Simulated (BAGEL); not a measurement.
**RI-MP2/6-31G(d) (density fitting with cc-pvqz-jkfit, spherical functions) run of C5H6 (cyclopentadiene)**

Aim: the energy change on altering one bond length of C5H6 (cyclopentadiene) at RI-MP2/6-31G* (density fitting with cc-pvqz-jkfit, spherical functions), from 2 runs. 

The calculation is run with BAGEL 1.2.2.

1 further run of the same task is left out (set aside as unsound or not needed).

**What is known from experiment.**

For the adiabatic first ionization energy of gaseous cyclopentadiene, mass-selected threshold photoelectron spectroscopy gives $8.57\ \mathrm{eV}$, read from the strong transition that dominates the spectrum at $m/z = 66$; the molecule was a pyrolysis product in an argon-seeded beam [2]. That study finds good agreement with the known adiabatic value and assigns the ionic ground state to removal of an electron from the $1a_2$ $\pi$ orbital [2]. A reference work lists $8.56\ \mathrm{eV}$ [1].

The total electric dipole moment is given in reference works as $0.419\ \mathrm{D}$ [4] and $0.42\ \mathrm{D}$ [3], which are the same value to two figures. By symmetry it lies along the twofold axis.

A compiled structure from microwave spectroscopy, dating from 1965, has $\mathrm{C{=}C}$ double bonds of $1.342\ \text{Å}$, a single bond of $1.469\ \text{Å}$ between them, and bonds of $1.509\ \text{Å}$ to the $\mathrm{CH_2}$ carbon, where the ring angle is $102.8^\circ$ [5]. Zero-point motion tends to make bond lengths derived from rotational spectra longer than equilibrium ones, by a few thousandths of an ångström.

The electron affinity, compiled from work of 1984, is $-1.05\ \mathrm{eV}$ and refers to an unbound anion [1]. It is the least direct value to compare, because an ordinary bound-state calculation with very diffuse functions tends towards the neutral molecule and a free electron.

Sources

[1] a printed reference work, on ionization energies and electron affinities of organic molecules
[2] "Decomposition of Picolyl Radicals at High Temperature: A Mass Selective Threshold Photoelectron Spectroscopy Study" (2019, doi:10.1002/chem.201903937)
[3] a printed reference work, on calculated versus experimental dipole moments of hydrocarbons
[4] a printed reference work, on electric dipole moments of organic molecules
[5] a printed reference work, on microwave structures of aromatic five-membered ring molecules

This is context; the session makes no direct comparison.

### Step 1. The structure to begin with

The species is C5H6 (11 atoms), meant as a singlet with charge 0. As SMILES, `C1=CCC=C1`. The shape is that of a PBE0-D4/def2-TZVP optimisation.

Bond lengths: C1–C2 1.342 Å, C2–C3 1.493 Å, C3–C4 1.493 Å, C1–C5 1.460 Å, C4–C5 1.342 Å, C1–H6 1.082 Å, C2–H7 1.081 Å, C3–H8 1.098 Å, C3–H9 1.098 Å, C4–H10 1.081 Å, C5–H11 1.082 Å. Some angles: C1–C2–C3 109.1°, C2–C1–C5 109.2°, C2–C3–C4 103.4°, C3–C4–C5 109.1°, C1–C5–C4 109.2°, C1–C2–H7 126.8°, C3–C2–H7 124.1°, C2–C1–H6 126.1°, C5–C1–H6 124.7°, C2–C3–H8 112.0°.

### Step 2. The energy at RI-MP2/6-31G(d) (density fitting with cc-pvqz-jkfit, spherical functions)

File job.json:

```json
{ "bagel" : [

{
  "title" : "molecule",
  "basis" : "6-31gs.json",
  "df_basis" : "cc-pvqz-jkfit",
  "angstrom" : true,
  "geometry" : [
    { "atom" : "C", "xyz" : [      -1.190900,       0.435600,      -0.253200 ] },
    { "atom" : "C", "xyz" : [      -0.728000,       0.015400,       0.934400 ] },
    { "atom" : "C", "xyz" : [       0.696000,      -0.404800,       0.781800 ] },
    { "atom" : "C", "xyz" : [       0.975900,      -0.162000,      -0.664000 ] },
    { "atom" : "C", "xyz" : [      -0.129400,       0.325400,      -1.248800 ] },
    { "atom" : "H", "xyz" : [      -2.189500,       0.800700,      -0.455900 ] },
    { "atom" : "H", "xyz" : [      -1.275300,      -0.023600,       1.866100 ] },
    { "atom" : "H", "xyz" : [       0.845500,      -1.456900,       1.058000 ] },
    { "atom" : "H", "xyz" : [       1.366100,       0.173100,       1.432000 ] },
    { "atom" : "H", "xyz" : [       1.927600,      -0.357200,      -1.138600 ] },
    { "atom" : "H", "xyz" : [      -0.232600,       0.597500,      -2.291400 ] }
  ]
},

{ "title" : "hf" },

{ "title" : "mp2", "ncore" : 5 }

]}
```

The basis set 6-31G* is read from a file made from the Basis Set Exchange's data (not shown).

Launch:

```bash
$ BAGEL_NUM_THREADS=1 BAGEL job.json > job.out
```

The log of the run:

```text
* using 1 threads per process

  ===============================================================
  ===============================================================

  *** Geometry ***

  { "atom" : "C", "xyz" : [     -2.250475,      0.823165,     -0.478479 ] },
  { "atom" : "C", "xyz" : [     -1.375721,      0.029102,      1.765760 ] },
  { "atom" : "C", "xyz" : [      1.315249,     -0.764961,      1.477388 ] },
  { "atom" : "C", "xyz" : [      1.844184,     -0.306136,     -1.254778 ] },
  { "atom" : "C", "xyz" : [     -0.244531,      0.614917,     -2.359890 ] },
  { "atom" : "H", "xyz" : [     -4.137555,      1.513104,     -0.861526 ] },
  { "atom" : "H", "xyz" : [     -2.409968,     -0.044598,      3.526418 ] },
  { "atom" : "H", "xyz" : [      1.597763,     -2.753142,      1.999330 ] },
  { "atom" : "H", "xyz" : [      2.581555,      0.327112,      2.706088 ] },
  { "atom" : "H", "xyz" : [      3.642636,     -0.675010,     -2.151642 ] },
  { "atom" : "H", "xyz" : [     -0.439550,      1.129111,     -4.330118 ] },

  Number of auxiliary basis functions:      836

  Since a DF basis is specified, we compute 2- and 3-index integrals:
    o Being stored without compression. Storage requirement is 0.045 GB

  Number of basis functions:       82
  Number of electrons      :       36

    * METHOD: MOLECULE                             0.70

  *** RHF ***

  === Nuclear Repulsion ===
   157.4139123240

      * DIIS with orbital gradients will be used.

  === RHF iteration (6-31gs.json) ===
      0       -192.66002394          0.01573898           0.13
      1       -192.77206205          0.00621121           0.15
      2       -192.78814619          0.00183946           0.13
      3       -192.78993050          0.00023518           0.13
      4       -192.78997752          0.00011121           0.12
      5       -192.78998694          0.00003273           0.12
      6       -192.78998827          0.00000830           0.13
      7       -192.78998834          0.00000245           0.12
      8       -192.78998834          0.00000071           0.12
      9       -192.78998835          0.00000026           0.14
     10       -192.78998835          0.00000008           0.14
     11       -192.78998835          0.00000004           0.13
     12       -192.78998835          0.00000001           0.13
    * SCF iteration converged.

    * Permanent dipole moment:
           (   -0.081484,     0.047528,    -0.092166) a.u.

    * METHOD: HF                                   1.93

  *** RHF ***

  === Nuclear Repulsion ===
   157.4139123240

      * DIIS with orbital gradients will be used.

  === RHF iteration (6-31gs.json) ===
      0       -192.78998835          0.00000000           0.13
    * SCF iteration converged.

    * Permanent dipole moment:
           (   -0.081483,     0.047527,    -0.092166) a.u.

  === DF-MP2 calculation ===

    * freezing 5 orbitals
    * 3-index integral transformation done
    * assembly done

      MP2 correlation energy:   -0.6277723146      0.10

      MP2 total energy:       -193.4177606598

    * METHOD: MP2                                  0.38

  ===============================================================
```

Run time: 3.9 s. Hardware: 1 thread of Intel Xeon 6975P-C (Granite Rapids), shared host; peak memory 0.17 GiB.

### Step 3. The distorted shape

File job.json:

```json
{ "bagel" : [

{
  "title" : "molecule",
  "basis" : "6-31gs.json",
  "df_basis" : "cc-pvqz-jkfit",
  "angstrom" : "true",
  "geometry" : [
    { "atom" : "C", "xyz" : [      -1.175422,       0.394790,      -0.096830 ] },
    { "atom" : "C", "xyz" : [      -0.712522,      -0.025410,       1.090770 ] },
    { "atom" : "C", "xyz" : [       0.711478,      -0.445610,       0.938170 ] },
    { "atom" : "C", "xyz" : [       0.991378,      -0.202810,      -0.507630 ] },
    { "atom" : "C", "xyz" : [      -0.113922,       0.284590,      -1.092430 ] },
    { "atom" : "H", "xyz" : [      -2.174022,       0.759890,      -0.299530 ] },
    { "atom" : "H", "xyz" : [      -1.259822,      -0.064410,       2.022470 ] },
    { "atom" : "H", "xyz" : [       0.860978,      -1.497710,       1.214370 ] },
    { "atom" : "H", "xyz" : [       1.381578,       0.132290,       1.588370 ] },
    { "atom" : "H", "xyz" : [       1.943078,      -0.398010,      -0.982230 ] },
    { "atom" : "H", "xyz" : [      -0.232600,       0.597500,      -2.291400 ] }
  ]
},

{ "title" : "hf" },

{ "title" : "mp2", "ncore" : 5 }

]}
```

The basis set 6-31G* is read from a file made from the Basis Set Exchange's data (not shown).

Launch:

```bash
$ BAGEL_NUM_THREADS=1 BAGEL job.json > job.out
```

The log of the run:

```text
* using 1 threads per process

  ===============================================================
  ===============================================================

  *** Geometry ***

  { "atom" : "C", "xyz" : [     -2.221226,      0.746045,     -0.182982 ] },
  { "atom" : "C", "xyz" : [     -1.346471,     -0.048018,      2.061257 ] },
  { "atom" : "C", "xyz" : [      1.344499,     -0.842081,      1.772884 ] },
  { "atom" : "C", "xyz" : [      1.873433,     -0.383255,     -0.959282 ] },
  { "atom" : "C", "xyz" : [     -0.215281,      0.537797,     -2.064394 ] },
  { "atom" : "H", "xyz" : [     -4.108306,      1.435984,     -0.566030 ] },
  { "atom" : "H", "xyz" : [     -2.380719,     -0.121717,      3.821914 ] },
  { "atom" : "H", "xyz" : [      1.627013,     -2.830262,      2.294827 ] },
  { "atom" : "H", "xyz" : [      2.610804,      0.249992,      3.001584 ] },
  { "atom" : "H", "xyz" : [      3.671885,     -0.752130,     -1.856146 ] },
  { "atom" : "H", "xyz" : [     -0.439550,      1.129111,     -4.330118 ] },

  Number of auxiliary basis functions:      836

  Since a DF basis is specified, we compute 2- and 3-index integrals:
    o Being stored without compression. Storage requirement is 0.045 GB

  Number of basis functions:       82
  Number of electrons      :       36

    * METHOD: MOLECULE                             0.62

  *** RHF ***

  === Nuclear Repulsion ===
   156.7457528925

      * DIIS with orbital gradients will be used.

  === RHF iteration (6-31gs.json) ===
      0       -192.64334774          0.01578412           0.14
      1       -192.75561156          0.00633873           0.14
      2       -192.77250559          0.00188782           0.09
      3       -192.77438592          0.00022451           0.09
      4       -192.77443413          0.00009579           0.10
      5       -192.77444192          0.00003366           0.12
      6       -192.77444327          0.00001062           0.11
      7       -192.77444340          0.00000367           0.10
      8       -192.77444342          0.00000178           0.11
      9       -192.77444342          0.00000073           0.11
     10       -192.77444342          0.00000040           0.12
     11       -192.77444342          0.00000014           0.10
     12       -192.77444342          0.00000006           0.10
     13       -192.77444342          0.00000002           0.17
     14       -192.77444342          0.00000001           0.21
    * SCF iteration converged.

    * Permanent dipole moment:
           (   -0.085189,     0.060630,    -0.144029) a.u.

    * METHOD: HF                                   2.11

  *** RHF ***

  === Nuclear Repulsion ===
   156.7457528925

      * DIIS with orbital gradients will be used.

  === RHF iteration (6-31gs.json) ===
      0       -192.77444342          0.00000000           0.09
    * SCF iteration converged.

    * Permanent dipole moment:
           (   -0.085188,     0.060630,    -0.144029) a.u.

  === DF-MP2 calculation ===

    * freezing 5 orbitals
    * 3-index integral transformation done
    * assembly done

      MP2 correlation energy:   -0.6306811914      0.07

      MP2 total energy:       -193.4051246135

    * METHOD: MP2                                  0.30

  ===============================================================
```

It took 3.9 s on 1 thread of Intel Xeon 6975P-C (Granite Rapids), shared host; peak memory 0.17 GiB.

### Step 4. Results

At RI-MP2/6-31G* (density fitting with cc-pvqz-jkfit, spherical functions), 5 core orbitals frozen:

```
                                                          quantity          value
                                         first shape: total energy  -193.41776 Eh
          first shape: correlation energy (5 core orbitals frozen)     -627.8 mEh
                                     distorted shape: total energy  -193.40512 Eh
      distorted shape: correlation energy (5 core orbitals frozen)     -630.7 mEh
energy change with the C5–H11 bond stretched from 1.082 to 1.245 Å       0.344 eV
```

What this shows: With the C5–H11 bond stretched from 1.082 to 1.245 Å the energy rises by 0.34 eV (33.2 kJ/mol). The first shape isn't relaxed at this level, so the change isn't measured from a minimum.
